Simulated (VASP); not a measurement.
# CsCl (Pm-3m) in VASP: a series of runs

CsCl is run at these levels: PBE; tasks: dielectric tensor.

Everything below comes from runs of VASP 6.6.1. Logs are shortened: lines on timing, memory, paths and dates and some standing lists are left out, and cuts for length are marked.

## (1) The cell of the first run

It takes space group Pm-3m (No. 221, cubic). Conventional cell: a = 4.123 Å, b = 4.123 Å, c = 4.123 Å, α = 90.00°, β = 90.00°, γ = 90.00°. Within 4.7 Å of Cs (site symmetry m-3m) lie 8 Cl at 3.57 Å and 6 Cs at 4.12 Å. Within 4.7 Å of Cl (site symmetry m-3m) lie 8 Cs at 3.57 Å and 6 Cl at 4.12 Å.

## (2) Dielectric tensor, PBE

INCAR

```
SYSTEM = CsCl
  PREC = Accurate
  ENCUT = 520
  EDIFF = 1E-8
  ISMEAR = 0
  SIGMA = 0.01
  LREAL = .False.
  LASPH = .True.
  NELM = 80
  ALGO = Normal
  ISIF = 2
  LWAVE = .False.
  LCHARG = .False.
  GGA = PE
  LEPSILON = .True.
```

KPOINTS

```
regular mesh
0
Gamma
  6 6 6
  0 0 0
```

POSCAR

```
CsCl
1.0
    4.1230000000      0.0000000000      0.0000000000
    0.0000000000      4.1230000000      0.0000000000
    0.0000000000      0.0000000000      4.1230000000
Cs Cl
1 1
Direct
    0.0000000000      0.0000000000      0.0000000000
    0.5000000000      0.5000000000      0.5000000000
```

Potentials or basis: VASP PAW PBE potentials, release 64 (Cs_sv, Cl).

Command:

```bash
$ cat potpaw_PBE.64/Cs_sv/POTCAR potpaw_PBE.64/Cl/POTCAR > POTCAR
$ mpirun -np 1 vasp_std > vasp.out
```

OUTCAR:

```text
SYSTEM = CsCl
   PREC = Accurate
   ENCUT = 520
   EDIFF = 1E-8
   ISMEAR = 0
   LREAL = .False.
   LASPH = .True.
   NELM = 80
   ISIF = 2
   GGA = PE
   LEPSILON = .True.

 ion  position               nearest neighbor table
   1  0.000  0.000  0.000-
   2  0.500  0.500  0.500-

  LATTYP: Found a simple cubic cell.
 ALAT       =     4.1230000000

  Lattice vectors:

 A1 = (   4.1230000000,   0.0000000000,   0.0000000000)
 A2 = (   0.0000000000,   4.1230000000,   0.0000000000)
 A3 = (   0.0000000000,   0.0000000000,   4.1230000000)

Analysis of symmetry for initial positions (statically):
=====================================================================
 Subroutine PRICEL returns:
 Original cell was already a primitive cell.

 Routine SETGRP: Setting up the symmetry group for a
 simple cubic supercell.

 Subroutine GETGRP returns: Found 48 space group operations
 (whereof 48 operations were pure point group operations)
 out of a pool of 48 trial point group operations.

The static configuration has the point symmetry O_h .

Analysis of symmetry for dynamics (positions and initial velocities):
=====================================================================
 Subroutine PRICEL returns:
 Original cell was already a primitive cell.

 Routine SETGRP: Setting up the symmetry group for a
 simple cubic supercell.

 Subroutine GETGRP returns: Found 48 space group operations
 (whereof 48 operations were pure point group operations)
 out of a pool of 48 trial point group operations.

The dynamic configuration has the point symmetry O_h .

 Subroutine INISYM returns: Found 48 space group operations
 (whereof 48 operations are pure point group operations),
 and found     1 'primitive' translations

----------------------------------------------------------------------------------------

                                     Primitive cell

  volume of cell :      70.0874

  direct lattice vectors                    reciprocal lattice vectors
     4.123000000  0.000000000  0.000000000     0.242541838  0.000000000  0.000000000
     0.000000000  4.123000000  0.000000000     0.000000000  0.242541838  0.000000000
     0.000000000  0.000000000  4.123000000     0.000000000  0.000000000  0.242541838

  length of vectors
     4.123000000  4.123000000  4.123000000     0.242541838  0.242541838  0.242541838

  position of ions in fractional coordinates (direct lattice)
     0.000000000  0.000000000  0.000000000
     0.500000000  0.500000000  0.500000000

  ion indices of the primitive-cell ions
   primitive index   ion index
                 1           1
                 2           2

----------------------------------------------------------------------------------------

 KPOINTS: regular mesh

Automatic generation of k-mesh.
 Grid dimensions read from file:
 generate k-points for:    6    6    6

 Generating k-lattice:

  Cartesian coordinates                     Fractional coordinates (reciprocal lattice)
     0.040423640  0.000000000  0.000000000     0.166666667  0.000000000  0.000000000
     0.000000000  0.040423640  0.000000000     0.000000000  0.166666667  0.000000000
     0.000000000  0.000000000  0.040423640     0.000000000  0.000000000  0.166666667

  Length of vectors
     0.040423640  0.040423640  0.040423640

  Shift w.r.t. Gamma in fractional coordinates (k-lattice)
     0.000000000  0.000000000  0.000000000

 Subroutine IBZKPT returns following result:
 ===========================================

 Found     20 irreducible k-points:
[... 69 lines left out ...]
   IVDW    =     0    specifies the selected vdW correction
   LEPSILON=     T    determine dielectric tensor
   LRPA    =     F    only Hartree local field effects (RPA)
 non-spin polarized calculation
 Gauss-broadening in eV      SIGMA  =   0.01
  energy-cutoff  :      520.00
  volume of cell :       70.09
 maximum number of plane-waves:      1924
 NGX is ok and might be reduce to    32
   NGX = 15   NGY = 15   NGZ = 15

--------------------------------------- Ionic step        1  -------------------------------------------

 number of electron      16.0000004 magnetization

 E-fermi :  -0.2190     XC(G=0):  -8.2570

 val. band max:       -0.3170249453   @ k =   0.0000   0.0000   0.0000
 cond. band min:       4.9441795855   @ k =   0.0000   0.0000   0.0000
 fundamental gap:      5.2612045309
 Fermi energy:        -0.2189931359

 k-point     1 :       0.0000    0.0000    0.0000
  band No.  band energies     occupation
      1     -19.6979      2.00000
      2     -12.4949      2.00000
      3      -6.1849      2.00000
      4      -6.1849      2.00000
      5      -6.1849      2.00000
      6      -0.3170      2.00000
      7      -0.3170      2.00000
      8      -0.3170      2.00000
      9       4.9442      0.00000
     10       5.0782      0.00000
     11       5.0782      0.00000
     12       9.7116      0.00000
[... 271 lines left out ...]
 k-point    20 :       0.5000    0.5000    0.5000
  band No.  band energies     occupation
      1     -19.4803      2.00000
      2     -12.3282      2.00000
      3      -6.7167      2.00000
      4      -6.7167      2.00000
      5      -6.7167      2.00000
      6      -1.4131      2.00000
      7      -1.4131      2.00000
      8      -1.4131      2.00000
      9       8.1783      0.00000
     10       8.1783      0.00000
     11       8.1783      0.00000
     12      10.2121      0.00000

  FORCE on cell =-STRESS in cart. coord.  units (eV):
  Direction    XX          YY          ZZ          XY          YZ          ZX
  --------------------------------------------------------------------------------------
  -------------------------------------------------------------------------------------
  Total        0.4518115      0.4518115      0.4518115      0.0000000      0.0000000      0.0000000
  in kB       10.3282759     10.3282759     10.3282759      0.0000000      0.0000000      0.0000000
  external PRESSURE =      10.3282759 kB  Pullay stress =       0.0000000 kB

 VOLUME and BASIS-vectors are now :
 -----------------------------------------------------------------------------
  energy-cutoff  :      520.00
  volume of cell :       70.09
      direct lattice vectors                 reciprocal lattice vectors
     4.123000000  0.000000000  0.000000000     0.242541838  0.000000000  0.000000000
     0.000000000  4.123000000  0.000000000     0.000000000  0.242541838  0.000000000
     0.000000000  0.000000000  4.123000000     0.000000000  0.000000000  0.242541838

 POSITION                                       TOTAL-FORCE (eV/Angst)
 -----------------------------------------------------------------------------------
      0.00000      0.00000      0.00000         0.000000      0.000000      0.000000
      2.06150      2.06150      2.06150         0.000000      0.000000      0.000000
 -----------------------------------------------------------------------------------
    total drift:                                0.000000      0.000000     -0.000000

  FREE ENERGIE OF THE ION-ELECTRON SYSTEM (eV)
  ---------------------------------------------------
  free  energy   TOTEN  =        -6.5270308265 eV

  energy  without entropy=       -6.5270308265  energy(sigma->0) =       -6.52703083

 HEAD OF MICROSCOPIC STATIC DIELECTRIC TENSOR (INDEPENDENT PARTICLE, excluding Hartree and local field effects)
 ------------------------------------------------------
           3.121043     0.000000     0.000000
           0.000000     3.121043     0.000000
          -0.000000    -0.000000     3.121043
 ------------------------------------------------------

 Free energy of the ion-electron system (eV)
  ---------------------------------------------------
  ---------------------------------------------------
  free energy    TOTEN  =        -0.40399403 eV

  energy without entropy =       -0.40399403

------------------------ aborting loop because EDIFF is reached ----------------------------------------

--------------------------------------- Ionic step        2  -------------------------------------------

------------------------ aborting loop because EDIFF is reached ----------------------------------------

--------------------------------------- Ionic step        3  -------------------------------------------

 Free energy of the ion-electron system (eV)
  ---------------------------------------------------
  ---------------------------------------------------
  free energy    TOTEN  =        -0.40399402 eV

  energy without entropy =       -0.40399402

------------------------ aborting loop because EDIFF is reached ----------------------------------------

 PIEZOELECTRIC TENSOR FIELD DIRECTION 3  (e Angst)
 -----------------------------------------------------------------------------
    -0.00017  0.00000 -0.00000           (  0.00000  0.00000 -0.00000)
     0.00000 -0.00017  0.00000           (  0.00000  0.00000  0.00000)
     0.00000 -0.00000 -0.00252           ( -0.00000  0.00000  0.00001)

 PIEZOELECTRIC TENSOR FIELD DIRECTION 3  (C/m^2)
 -----------------------------------------------------------------------------
    -0.00004  0.00000 -0.00000
     0.00000 -0.00004  0.00000
     0.00000 -0.00000 -0.00058

 MACROSCOPIC STATIC DIELECTRIC TENSOR (including local field effects in DFT)
 ------------------------------------------------------
           2.845128    -0.000000    -0.000000
          -0.000000     2.845128    -0.000000
          -0.000000     0.000000     2.845128
 ------------------------------------------------------

 PIEZOELECTRIC TENSOR (including local field effects)  for field in x, y, z        (e  Angst)
          XX          YY          ZZ          XY          YZ          ZX
  --------------------------------------------------------------------------------
  x     0.00000     0.00000     0.00000     0.00000     0.00000     0.00000
  y     0.00000     0.00000     0.00000     0.00000     0.00000     0.00000
  z     0.00000     0.00000     0.00000     0.00000     0.00000     0.00000

 PIEZOELECTRIC TENSOR (including local field effects)  for field in x, y, z        (C/m^2)
          XX          YY          ZZ          XY          YZ          ZX
  --------------------------------------------------------------------------------
  x     0.00000     0.00000     0.00000     0.00000     0.00000     0.00000
  y     0.00000     0.00000     0.00000     0.00000     0.00000     0.00000
  z     0.00000     0.00000     0.00000     0.00000     0.00000     0.00000

 BORN EFFECTIVE CHARGES (including local field effects) (in |e|, cummulative output)
 ---------------------------------------------------------------------------------
 ion    1
    1     1.32913     0.00000    -0.00000
    2     0.00000     1.32913     0.00000
    3    -0.00000    -0.00000     1.32913
 ion    2
    1    -1.32913    -0.00000     0.00000
    2    -0.00000    -1.32913    -0.00000
    3     0.00000     0.00000    -1.32913
```

It took 2 min on 1 thread of Intel Xeon Platinum 8259CL at 2.50GHz (Skylake/Cascade Lake), shared host; peak memory 0.26 GiB.

What came out:

* Band gap on the k mesh: 5.26 eV, direct
* Electronic dielectric tensor (diagonal): 2.85
* Born charges (mean of the diagonal): Cs +1.33; Cl -1.33 e

Levels at points of the mesh, in eV from the valence-band top:
```csv
k point,band 6,band 7,band 8,band 9,band 10,band 11
"(0.00, 0.00, 0.00)",0.00,0.00,0.00,5.26,5.40,5.40
"(0.50, 0.00, 0.00)",-1.17,-0.24,-0.24,6.41,7.61,8.89
"(0.50, 0.50, 0.00)",-0.43,-0.43,-0.06,5.95,6.03,7.98
"(0.50, 0.50, 0.50)",-1.10,-1.10,-1.10,8.50,8.50,8.50
```

Electronic dielectric tensor:
```
2.85 0.00 0.00
0.00 2.85 0.00
0.00 0.00 2.85
```

Born effective charge tensors (e):
atom 1, Cs
```
1.33 0.00 0.00
0.00 1.33 0.00
0.00 0.00 1.33
```
atom 2, Cl
```
-1.33  0.00  0.00
 0.00 -1.33  0.00
 0.00  0.00 -1.33
```

Caveat: spin-orbit coupling is left out, which moves the levels of the heavy elements.

## (3) Dielectric tensor, PBE

This run uses another cell than the first one, of 37.19 Å³/atom, 1.061 times its volume.

INCAR

```
PREC = Accurate
ENCUT = 520
EDIFF = 1E-8
ISMEAR = 0
SIGMA = 0.01
LREAL = False
LASPH = True
NELM = 60
ALGO = Normal
ISIF = 2
LWAVE = False
LCHARG = False
GGA = PE
LEPSILON = True
```

KPOINTS

```
Automatic mesh
0
Gamma
  6 6 6
```

POSCAR

```
CsCl
1.0
    4.2056485487      0.0000000000      0.0000000000
    0.0000000000      4.2056485487      0.0000000000
    0.0000000000      0.0000000000      4.2056485487
Cs Cl
1 1
Direct
    0.0000000000      0.0000000000      0.0000000000
    0.5000000000      0.5000000000      0.5000000000
```

Potentials or basis: VASP PAW PBE potentials, release 64 (Cs_sv, Cl).

Command:

```bash
$ cat potpaw_PBE.64/Cs_sv/POTCAR potpaw_PBE.64/Cl/POTCAR > POTCAR
$ mpirun -np 1 vasp_std > vasp.out
```

OUTCAR:

```text
PREC = Accurate
   ENCUT = 520
   EDIFF = 1E-8
   ISMEAR = 0
   LREAL = False
   LASPH = True
   NELM = 60
   ISIF = 2
   GGA = PE
   LEPSILON = True

 ion  position               nearest neighbor table
   1  0.000  0.000  0.000-
   2  0.500  0.500  0.500-

  LATTYP: Found a simple cubic cell.
 ALAT       =     4.2056485487

  Lattice vectors:

 A1 = (   4.2056485487,   0.0000000000,   0.0000000000)
 A2 = (   0.0000000000,   4.2056485487,   0.0000000000)
 A3 = (   0.0000000000,   0.0000000000,   4.2056485487)

Analysis of symmetry for initial positions (statically):
=====================================================================
 Subroutine PRICEL returns:
 Original cell was already a primitive cell.

 Routine SETGRP: Setting up the symmetry group for a
 simple cubic supercell.

 Subroutine GETGRP returns: Found 48 space group operations
 (whereof 48 operations were pure point group operations)
 out of a pool of 48 trial point group operations.

The static configuration has the point symmetry O_h .

Analysis of symmetry for dynamics (positions and initial velocities):
=====================================================================
 Subroutine PRICEL returns:
 Original cell was already a primitive cell.

 Routine SETGRP: Setting up the symmetry group for a
 simple cubic supercell.

 Subroutine GETGRP returns: Found 48 space group operations
 (whereof 48 operations were pure point group operations)
 out of a pool of 48 trial point group operations.

The dynamic configuration has the point symmetry O_h .

 Subroutine INISYM returns: Found 48 space group operations
 (whereof 48 operations are pure point group operations),
 and found     1 'primitive' translations

[... 469 lines left out ...]
 HEAD OF MICROSCOPIC STATIC DIELECTRIC TENSOR (INDEPENDENT PARTICLE, excluding Hartree and local field effects)
 ------------------------------------------------------
           3.008001    -0.000000     0.000000
          -0.000000     3.008001    -0.000000
          -0.000000    -0.000000     3.008001
 ------------------------------------------------------

 Free energy of the ion-electron system (eV)
  ---------------------------------------------------
  ---------------------------------------------------
  free energy    TOTEN  =        -0.40560235 eV

  energy without entropy =       -0.40560235

------------------------ aborting loop because EDIFF is reached ----------------------------------------

--------------------------------------- Ionic step        2  -------------------------------------------

------------------------ aborting loop because EDIFF is reached ----------------------------------------

--------------------------------------- Ionic step        3  -------------------------------------------

 Free energy of the ion-electron system (eV)
  ---------------------------------------------------
  ---------------------------------------------------
  free energy    TOTEN  =        -0.40560217 eV

  energy without entropy =       -0.40560217

------------------------ aborting loop because EDIFF is reached ----------------------------------------

 PIEZOELECTRIC TENSOR FIELD DIRECTION 3  (e Angst)
 -----------------------------------------------------------------------------
    -0.00015  0.00000 -0.00000           (  0.00000  0.00000 -0.00000)
     0.00000 -0.00015  0.00000           (  0.00000  0.00000  0.00000)
    -0.00000  0.00000 -0.00242           ( -0.00000  0.00000  0.00001)

 PIEZOELECTRIC TENSOR FIELD DIRECTION 3  (C/m^2)
 -----------------------------------------------------------------------------
    -0.00003  0.00000 -0.00000
     0.00000 -0.00003  0.00000
    -0.00000  0.00000 -0.00052

 MACROSCOPIC STATIC DIELECTRIC TENSOR (including local field effects in DFT)
 ------------------------------------------------------
           2.740094     0.000000     0.000000
           0.000000     2.740094    -0.000000
           0.000000     0.000000     2.740094
 ------------------------------------------------------

 PIEZOELECTRIC TENSOR (including local field effects)  for field in x, y, z        (e  Angst)
          XX          YY          ZZ          XY          YZ          ZX
  --------------------------------------------------------------------------------
  x     0.00000     0.00000     0.00000     0.00000     0.00000     0.00000
  y     0.00000     0.00000     0.00000     0.00000     0.00000     0.00000
  z     0.00000     0.00000     0.00000     0.00000     0.00000     0.00000

 PIEZOELECTRIC TENSOR (including local field effects)  for field in x, y, z        (C/m^2)
          XX          YY          ZZ          XY          YZ          ZX
  --------------------------------------------------------------------------------
  x     0.00000     0.00000     0.00000     0.00000     0.00000     0.00000
  y     0.00000     0.00000     0.00000     0.00000     0.00000     0.00000
  z     0.00000     0.00000     0.00000     0.00000     0.00000     0.00000

 BORN EFFECTIVE CHARGES (including local field effects) (in |e|, cummulative output)
 ---------------------------------------------------------------------------------
 ion    1
    1     1.31831     0.00000    -0.00000
    2    -0.00000     1.31831     0.00000
    3     0.00000     0.00000     1.31831
 ion    2
    1    -1.31831    -0.00000     0.00000
    2     0.00000    -1.31831    -0.00000
    3    -0.00000    -0.00000    -1.31831
```

Run time: 2.5 min. Hardware: 1 thread of Intel Xeon Platinum 8259CL at 2.50GHz (Skylake/Cascade Lake), shared host; peak memory 0.26 GiB.

What came out:

| Item | Value |
| --- | --- |
| Band gap on the k mesh | 5.00 eV, direct |
| Electronic dielectric tensor (diagonal) | 2.74 |
| Born charges (mean of the diagonal) | Cs +1.32; Cl -1.32 e |

Levels at points of the mesh, in eV from the valence-band top:
| k point | band 4 | band 5 | band 6 | band 7 | band 8 | band 9 | band 10 | band 11 | band 12 |
| --- | --- | --- | --- | --- | --- | --- | --- | --- | --- |
| (0.00, 0.00, 0.00) | -5.99 | -5.99 | 0.00 | 0.00 | 0.00 | 5.00 | 5.44 | 5.44 | 9.81 |
| (0.50, 0.00, 0.00) | -5.88 | -5.88 | -1.05 | -0.19 | -0.19 | 6.38 | 7.32 | 8.50 | 9.27 |
| (0.50, 0.50, 0.00) | -6.65 | -5.81 | -0.41 | -0.41 | -0.03 | 5.89 | 5.97 | 7.90 | 7.90 |
| (0.50, 0.50, 0.50) | -6.46 | -6.46 | -0.96 | -0.96 | -0.96 | 8.24 | 8.24 | 8.24 | 10.19 |

Electronic dielectric tensor:
```
2.74 0.00 0.00
0.00 2.74 0.00
0.00 0.00 2.74
```

Born effective charge tensors (e):
atom 1, Cs
```
1.32 0.00 0.00
0.00 1.32 0.00
0.00 0.00 1.32
```
atom 2, Cl
```
-1.32  0.00  0.00
 0.00 -1.32  0.00
 0.00  0.00 -1.32
```

Caveat: spin-orbit coupling is left out, which moves the levels of the heavy elements. Expect the measured gap to be larger: semilocal functionals such as PBE lack the derivative discontinuity.
